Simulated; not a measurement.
A run of the program:

File input.yaml:

```yaml
crystal:
  lattice:
    - [0.0, 2.927, 2.927]
    - [2.927, 0.0, 2.927]
    - [2.927, 2.927, 0.0]
  atoms:
    - { symbol: La, position: [0.0, 0.0, 0.0] }
    - { symbol: S, position: [0.5, 0.5, 0.5] }
kpoints:
  mp_grid: { grid: [8, 8, 8] }
scf:
  occupations: { method: gaussian, width: 0.017 }
hamiltonian:
  xc: pbe
  pseudopotentials: { kind: all_electron, lapw: { basis_error: 0.001 } }
output:
  forces: true
  stress: true
  eigenvalues: true
```

Potentials or basis: all-electron LAPW, scalar-relativistic.

The run is started by

```sh
$ dft run input.yaml --threads 2 --pin off --max-ram 6144MiB --backend cpu --events-out ev --progress --plain --runs-dir out
```

Hardware: 2 threads of Arm Neoverse V2, with other jobs on the host.

Problem. How long does it take, and how much memory?

Solution. Run time: 3.3 s on 2 threads of Arm Neoverse V2, on a shared host, peak memory 0.26 GiB. Counts: scf iterations 7, plane waves 259, k points 29, bands 26.
